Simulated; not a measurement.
## BeS: experiment and calculation

**The experiment to reproduce.**

From a printed reference work (textbook), for a bulk crystal of BeS: lattice constant a 4.86 Å.

The calculation below tries to reproduce these values; the comparison stands at the end.

Computed with DFT PBE, scalar-relativistic, plane waves, PAW.

Settings: cutoff 420 eV, Γ-centred mesh 8×8×8 on the computed 2-atom cell, Gaussian smearing of 0.02 eV; no spin polarisation.

Relaxed structure:

```yaml
crystal:
  lattice:
    - [0.00000, 2.43817, 2.43817]
    - [2.43817, 0.00000, 2.43817]
    - [2.43817, 2.43817, 0.00000]
  atoms:
    - { symbol: Be, position: [0.75000, 0.75000, 0.75000] }
    - { symbol: S, position: [0.00000, 0.00000, 0.00000] }
```

```json
{"Space group": "F-43m (No. 216)", "Volume per atom": "14.49 Å³", "Formation energy from the elements' standard states (uncorrected)": "-1.070 eV/atom", "Kohn–Sham band gap": "3.15 eV", "Orbital (Löwdin) character of the top 1 eV of the valence band": "S 3p 93 %, unprojected 6 %", "Bulk modulus": "93 GPa", "Its pressure derivative": "3.8", "Bader charge by site (e)": "Be (1 in the cell) 1.62, S (1 in the cell) -1.62"}
```

Against the measured lattice constant a of BeS, 4.86 Å (a printed reference work (textbook)), the calculated 4.876 Å is off by +0.3 %. The calculation is for 0 K without zero-point motion.

The cell was reached from a generator's guess, though it ends in a space group that the Crystallography Open Database lists for this formula. Kohn–Sham gaps at this level usually fall short of measured ones.

Wall-clock times with 2 atoms in the input, where recorded: PBE cell relaxation, 2.1 s; PBE single point, 19 s. They ran on one thread of Arm Neoverse V1. Launch command: `dft run input.yaml --threads 1 --pin off --max-ram 2560MiB --backend cpu --events-out ev --progress --plain --runs-dir out`. Each time covers all that its run computed. The hosts were shared with other jobs. The program was a development build.
